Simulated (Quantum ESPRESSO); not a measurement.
# NaFeO2 in Quantum ESPRESSO: convergence with smearing width

Input of the first run (smearing width 0.5 eV); the others differ in this setting and in those tied to it:

File pw.in:

```
&CONTROL
  calculation = 'scf'
  prefix = 'pwscf'
  outdir = './tmp'
  pseudo_dir = './pseudo'
  tprnfor = .true.
  tstress = .true.
  disk_io = 'nowf'
/
&SYSTEM
  ibrav = 0
  nat = 4
  ntyp = 3
  ecutwfc = 90
  nbnd = 30
  occupations = 'smearing'
  smearing = 'fd'
  degauss = 0.03674932
  nspin = 2
  starting_magnetization(1) = 0.1875
  starting_magnetization(2) = 0
  starting_magnetization(3) = 0
/
&ELECTRONS
  conv_thr = 8d-10
  electron_maxstep = 120
  mixing_beta = 0.3
/
ATOMIC_SPECIES
Fe    55.8450 Fe.upf
Na    22.9898 Na.upf
O     15.9990 O.upf
CELL_PARAMETERS angstrom
   1.5090029946    0.8712232851    5.3370547170
  -1.5090029946    0.8712232851    5.3370547170
   0.0000000000   -1.7424465703    5.3370547170
ATOMIC_POSITIONS crystal
Fe     0.5000000000    0.5000000000    0.5000000000
Na     0.0000000000    0.0000000000    0.0000000000
O      0.2348611600    0.2348611600    0.2348611600
O      0.7651388400    0.7651388400    0.7651388400
K_POINTS automatic
6 6 6 0 0 0
```

Potentials or basis: PseudoDojo 0.4.1 SR PBE standard.

Launch:

```bash
$ OMP_NUM_THREADS=1 pw.x -in pw.in > pw.out
```

The cell is a database's computed one.

Hardware: 1 thread of Arm Neoverse V2 (shared host).

```
smearing width  energy less the tightest run, at zero smearing (meV/atom)  pressure (GPa)  largest force (eV/Å)  absolute moment (μB)  SCF cycles  CPU time (s)  peak memory (GiB)
        0.5 eV                                                       8.96           -0.95                 0.424                  3.25          16           520               0.29
        0.3 eV                                                      10.18            1.96                 0.152                  4.11          16           520               0.29
        0.2 eV                                                       4.59            3.53                 0.009                  4.53          16           510               0.29
      0.136 eV                                                       1.21            4.38                 0.070                  4.75          16           510               0.29
        0.1 eV                                                       0.00            4.80                 0.109                  4.85          15           540               0.29
       0.05 eV                                      timed out after 180 s               -                     -                     -           -             -                  -
```

Not settled before the last step: the energy (to 1 meV/atom), the pressure (to 0.1 GPa), the largest force (to 0.005 eV/Å), the absolute moment (to 0.02 μB). The tightest run that finished is the yardstick and may itself not be fully converged.

Caveat, for the tightest run too: the k mesh is coarse (spacing up to 0.41 Å⁻¹), so the values aren't converged; a cell with one magnetic atom can't hold antiferromagnetic order, which such compounds often take.

Quantum ESPRESSO was version 7.5.
